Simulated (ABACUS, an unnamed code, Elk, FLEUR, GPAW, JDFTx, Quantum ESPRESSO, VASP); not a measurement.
PbSe: programs and potentials compared

```xyz
2
Lattice="0.0000 3.0606 3.0606 3.0606 0.0000 3.0606 3.0606 3.0606 0.0000" Properties=species:S:1:pos:R:3 pbc="T T T"
Pb    0.0000    0.0000    0.0000
Se    3.0606    3.0606    3.0606
```

Alike in all runs: task equation of state; functional PBE; k mesh 8 × 8 × 8; occupations fermi-dirac, width 0.05 eV; no spin polarisation; no spin-orbit coupling.

```csv
program and potentials,plane-wave cutoff (eV),notes,equilibrium volume (Å³/atom),bulk modulus (GPa)
"unnamed code, all-electron LAPW, scalar-relativistic",-,-,30.04,46.9
"VASP, PBE PAW files Pb_d, Se, 520 eV",520,-,30.06,46.9
"Elk, all-electron APW+lo, large basis",-,-,30.06,47.0
"ABACUS, PseudoDojo NC SR 0.4.1 PBE standard, plane waves",1184,-,30.04,47.0
"FLEUR, all-electron, FLAPW",-,-,30.06,46.8
"unnamed code, unnamed-code PAW (earlier soft set)",420,-,30.04,46.9
"GPAW, GPAW PAW data sets (gpaw-data 1.2.1)",600,-,29.94,47.1
"Quantum ESPRESSO, SSSP 1.3 efficiency PBE",748,-,?,?
"JDFTx, PseudoDojo-SR-PBE-0.4.1-standard (Pb) + PseudoDojo-SR-PBE-0.5-standard (Se) with smoothed tails",1170,-,30.04,47.1
```

Estimate from the other rows what the run with Quantum ESPRESSO, SSSP 1.3 efficiency PBE gave.

Equilibrium volume 30.05 Å³/atom; bulk modulus 47.0 GPa. The other rows, which needn't bracket it: equilibrium volume 29.94 to 30.06; bulk modulus 46.8 to 47.1.

Run times (inputs of 2 atoms): PBE equation of state in the unnamed code (2 runs), 10 to 61 s each on one thread. Each time covers all that its run computed. The hosts were shared, and the unnamed code was a development build. Quantum ESPRESSO was version 7.5.
